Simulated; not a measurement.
## VAgO₃: field gradients at two levels of theory

Cell: a Materials Project structure (computed, not necessarily an observed phase), atoms as given.

```yaml
crystal:
  lattice:
    - [5.36989, -4.95391, 0.00000]
    - [5.36989, 4.95391, 0.00000]
    - [-2.10867, 0.00000, 5.40619]
  atoms:
    - { symbol: V, position: [0.90163, 0.73435, 0.26632] }
    - { symbol: V, position: [0.26565, 0.09837, 0.23368] }
    - { symbol: V, position: [0.09837, 0.26565, 0.73368] }
    - { symbol: V, position: [0.73435, 0.90163, 0.76632] }
    - { symbol: Ag, position: [0.73729, 0.26271, 0.25000] }
    - { symbol: Ag, position: [0.26271, 0.73729, 0.75000] }
    - { symbol: Ag, position: [0.41519, 0.58481, 0.25000] }
    - { symbol: Ag, position: [0.58481, 0.41519, 0.75000] }
    - { symbol: O, position: [0.83734, 0.90509, 0.52025] }
    - { symbol: O, position: [0.09491, 0.16266, 0.97975] }
    - { symbol: O, position: [0.16266, 0.09491, 0.47975] }
    - { symbol: O, position: [0.90509, 0.83734, 0.02025] }
    - { symbol: O, position: [0.11178, 0.63091, 0.36025] }
    - { symbol: O, position: [0.36909, 0.88822, 0.13975] }
    - { symbol: O, position: [0.88822, 0.36909, 0.63975] }
    - { symbol: O, position: [0.63091, 0.11178, 0.86025] }
    - { symbol: O, position: [0.56971, 0.73132, 0.65345] }
    - { symbol: O, position: [0.26868, 0.43029, 0.84655] }
    - { symbol: O, position: [0.43029, 0.26868, 0.34655] }
    - { symbol: O, position: [0.73132, 0.56971, 0.15345] }
```

Atom numbers follow the list; atoms alike are taken as one site, whose name carries the number of the first.

First run. Level of theory: DFT, PBE, plane waves and PAW, scalar-relativistic, 420 eV cutoff, Γ-centred 3×3×4 k-points, Fermi–Dirac smearing 0.02 eV.

```json
{"site": "V", "atom": "1", "V_zz (10²¹ V/m²)": "-3.32", "η": "0.26"}
{"site": "Ag5", "atom": "5", "V_zz (10²¹ V/m²)": "-8.10", "η": "0.56"}
{"site": "Ag7", "atom": "7", "V_zz (10²¹ V/m²)": "-2.81", "η": "0.38"}
{"site": "O9", "atom": "9", "V_zz (10²¹ V/m²)": "3.38", "η": "0.57"}
{"site": "O13", "atom": "13", "V_zz (10²¹ V/m²)": "-4.52", "η": "0.44"}
{"site": "O17", "atom": "17", "V_zz (10²¹ V/m²)": "-3.41", "η": "0.15"}
```

Second run. The same atoms and settings, except that the functional is r2SCAN and the cutoff is 500 eV.

(1) What does the second run give?

## Answers

(1) 

```tsv
site	atom	V_zz	η	change of V_zz
V	1	-3.12	0.36	+0.20
Ag5	5	-10.15	0.51	-2.05
Ag7	7	-3.60	0.36	-0.79
O9	9	3.54	0.60	+0.16
O13	13	-4.43	0.39	+0.09
O17	17	-3.52	0.20	-0.11
```

The largest change of V_zz is on Ag5, from -8.10 to -10.15. In per cent, |V_zz| changes by -6 on V, +25 to +28 on Ag, -2 to +5 on O (all sites that start above 0.5).

Without spin–orbit coupling (the program notes it for Ag) the gradients can shift by some per cent, and by up to a factor of two, as the program warns.
For the second run: The largest force is 0.6 eV/Å, so the atoms aren't at the calculated equilibrium and relaxing them would move these values.

Time and hardware: of two timed runs behind this (inputs of 20 atoms), the shorter took 57 s of wall time and the longer 2 min, on one thread of Arm Neoverse V1. Launch command: `dft run input.yaml --threads 1 --pin off --max-ram 2560MiB --backend cpu --events-out ev --progress --plain --runs-dir out`. The hosts were shared, and the program was a development build.
